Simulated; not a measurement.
Ti$_{2}$Cd: stiffness from a series of strains

```yaml
crystal:
  lattice:
    - [-1.43250, 1.43250, 6.71000]
    - [1.43250, -1.43250, 6.71000]
    - [1.43250, 1.43250, -6.71000]
  atoms:
    - { symbol: Ti, position: [0.32400, 0.32400, 0.00000] }
    - { symbol: Ti, position: [0.67600, 0.67600, 0.00000] }
    - { symbol: Cd, position: [0.00000, 0.00000, 0.00000] }
```

Atom numbers follow the list: Ti1, Ti2, Cd3.

The cell comes from COD entry 1525205, which wasn't checked; take it as a given geometry.

The calculation used DFT, LDA, all-electron LAPW, scalar-relativistic.

The runs use a Γ-centred 16×16×16 k mesh, Fermi–Dirac smearing of 0.08 eV, basis error target 1 meV/atom, no spin polarisation.

The strain is applied along the Cartesian axes of the cell as listed (γ is the engineering shear, twice εxy = εyz = εzx). Fractional coordinates are held (clamped ions).

σ is the change of stress from the unstrained cell, whose pressure is -8.11 GPa (positive in compression); in σ tension is positive, so slopes are stress–strain coefficients at that pressure. In a metal the k mesh adds noise.

Only quantities that a quadratic follows smoothly over the whole series are listed; rougher ones are left out.

```csv
γ,σxy (GPa),σyz (GPa)
-0.0200,-0.19,-1.25
-0.0100,-0.08,-0.61
0.0000,0.00,0.00
0.0200,0.07,1.13
```

Problem. Fit the series and read off the stiffness at zero strain.

Solution. Least-squares fits y = p0 + p1 x + p2 x² to the rows give σxy (GPa): p1 = 6.5, p2 = -150; σyz (GPa): p1 = 59.5, p2 = -150.

Problem. One run, at γ = 0.0100, is withheld. Predict its row.

Solution. The fits give 0.05, 0.58; the run gave 0.05, 0.58.

Timing: 5 timed runs behind this (inputs of 3 atoms) took 3.1 to 7.7 min of wall time each (median 7.3 min), on one thread of Arm Neoverse V1. Launch command: `dft run input.yaml --threads 1 --pin off --max-ram 4096MiB --backend cpu --events-out ev --progress --plain --runs-dir out`. The hosts were shared, so the times are rough. The program was a development build.
